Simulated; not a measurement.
**CuO (Tenorite): the effect of functional**

CuO (Tenorite):

```
Cu O
1.0
     2.35736   -1.72263    0.00000
     2.35736    1.72263    0.00000
    -0.85566    0.00000    5.09137
Cu O
2 2
Cartesian
  0.7509 -0.8613 2.5457
  1.1787 0.8613 0.0000
  1.7156 0.2811 3.8185
  2.1434 -0.2811 1.2728
```

The cell isn't the ideal one: volume scaled by 1.02.

Alike in all runs:

- Program: an electronic-structure code
- Task: single point
- Potentials or basis: all-electron LAPW, scalar-relativistic
- Basis error allowed: 0.002 eV/atom
- k mesh: 10 × 10 × 5
- Occupations: fermi-dirac, width 0.05 eV
- Spin: no spin polarisation

```tsv
functional	cutoff	pressure (GPa)	largest force (eV/Å)
LDA	400 eV (chosen from the basis error)	-12.5	0.52
PBEsol	401 eV (chosen from the basis error)	-6.0	0.42
r2SCAN	401 eV (chosen from the basis error)	?	?
```

Task: What does the run with functional r2SCAN give?

Result: Pressure -4.8 GPa; largest force 0.34 eV/Å.

Caveats: the run has no spin polarisation.

Wall times with 4 atoms in the input: LDA single point, 40 s; PBEsol single point, 44 s; r2SCAN single point, 47 s. They ran on 2 threads of Arm Neoverse V2. Each time covers all that its run computed. The hosts were shared with other jobs. The program was a development build.
